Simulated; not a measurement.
The system is MnSe.

```
Se Mn
1.0
     0.00000    2.73429    2.73429
     2.73429    0.00000    2.73429
     2.73429    2.73429    0.00000
Se Mn
1 1
Direct
  0.50000 0.50000 0.50000
  0.00000 0.00000 0.00000
```

The cell is a database's computed one.

Base run:

```yaml
Program: an electronic-structure code
Functional: PBE
Potentials_or_basis: built-in PAW
Cutoff: "420 eV (not typed: the program's choice for these potentials)"
k_mesh: 8 × 8 × 8
Occupations: fermi-dirac, width 0.05 eV
Spin: collinear spin, ferromagnetic start
Starting_moments: "[0.0, 4.0] μB"
```

Its results: band gap on the k mesh none (metal or under the smearing width); pressure -2.5 GPa; net moment 4.71 μB per cell; site moments Se +0.10; Mn +4.28 μB.

Q: The run is repeated on the same cell with these changes: functional from PBE to LDA. What comes out?

A: Band gap on the k mesh none (metal or under the smearing width); pressure -9.2 GPa; net moment 4.66 μB per cell; site moments Se +0.12; Mn +4.20 μB.

LDA binds more tightly than PBE, so the same cell stands under less pressure.

Caveats: a cell with one magnetic atom can't hold antiferromagnetic order, which such compounds often take; semilocal functionals often make such compounds metallic where correlation or magnetic order opens a gap, which also shifts bond lengths; the PAW data sets come from PBE, with cores solved anew for the run's functional, which leaves a small shift of forces and pressure (some runs).

Wall times with 2 atoms in the input: LDA band structure, 4.6 s; PBE band structure, 5 s. They ran on 2 threads of Arm Neoverse V1. Launch command: `dft run input.yaml --threads 2 --pin off --max-ram 5632MiB --backend cpu --events-out ev --progress --plain --runs-dir out`. This isn't a like-for-like benchmark. The hosts were shared with other jobs. The program was a development build.
